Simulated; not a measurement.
# MnRh: a single-point run

The task is a single-point run on MnRh. The structure is shown as the input types it.

Program: an electronic-structure code. Level of theory: DFT, PBE, all-electron PAW with datasets made for the crystal, scalar-relativistic. These are calculated values, not measurements.

1 further run of the same task is left out (it didn't finish).

## 1. The starting structure

It takes space group P4/mmm (No. 123, tetragonal). The conventional cell has a = 2.723 Å, b = 2.723 Å, c = 3.488 Å, α = 90.00°, β = 90.00°, γ = 90.00°. Mn (site symmetry 4/mmm) is surrounded by 8 Rh at 2.60 Å and 4 Mn at 2.72 Å. Rh (site symmetry 4/mmm) is surrounded by 8 Mn at 2.60 Å and 4 Rh at 2.72 Å.

As a file:

```cif
data_structure
_symmetry_space_group_name_H-M 'P4/mmm'
_symmetry_Int_Tables_number 123
_cell_length_a 2.7227
_cell_length_b 2.7227
_cell_length_c 3.4879
_cell_angle_alpha 90.000
_cell_angle_beta 90.000
_cell_angle_gamma 90.000
_cell_volume 25.86
loop_
_atom_site_label
_atom_site_type_symbol
_atom_site_symmetry_multiplicity
_atom_site_Wyckoff_symbol
_atom_site_fract_x
_atom_site_fract_y
_atom_site_fract_z
_atom_site_occupancy
Mn1 Mn 1 a 0.00000 0.00000 0.00000 1
Rh1 Rh 1 d 0.50000 0.50000 0.50000 1
```

## 2. Running it

input.yaml reads:

```yaml
crystal:
  lattice:
    - [2.7226834565, 0.0, 0.0]
    - [0.0, 2.7226834565, 0.0]
    - [0.0, 0.0, 3.4879447577]
  atoms:
    - { symbol: Mn, position: [0.0, 0.0, 0.0], spin: 4.0 }
    - { symbol: Rh, position: [0.5, 0.5, 0.5] }
magnetization:
  spin_polarized: true
kpoints:
  mp_grid: { grid: [1, 1, 1] }
scf:
  occupations: { method: fermi_dirac, width: 0.03 }
  max_iter: 80
hamiltonian:
  xc: pbe
  pseudopotentials: { kind: all_electron, datasets: crystal }
output:
  forces: true
  stress: true
  eigenvalues: true
  efg: { contact_densities: true }
```

Run with:

```
dft run input.yaml --threads 1 --pin off --max-ram 3072MiB --backend cpu --events-out ev --progress --plain --runs-dir out
```

Q: Will this input give a usable result? If not, why, and what should change?

The program finished normally, with warnings (crystal datasets made, gradients without spin orbit, reached outside group). Convergence says nothing about whether the input makes sense.

Look at the input: kpoints.mp_grid.grid is [1, 1, 1]. One k-point can't sample the Brillouin zone of so small a cell.

The test: set kpoints.mp_grid.grid to [13, 13, 10].

Run times: of two timed runs behind this (inputs of 2 atoms), the shorter took 20 s of wall time and the longer 77 s, on one thread of Intel Xeon Platinum 8559C (Emerald Rapids). The hosts were shared, so the times are rough. The program was a development build.
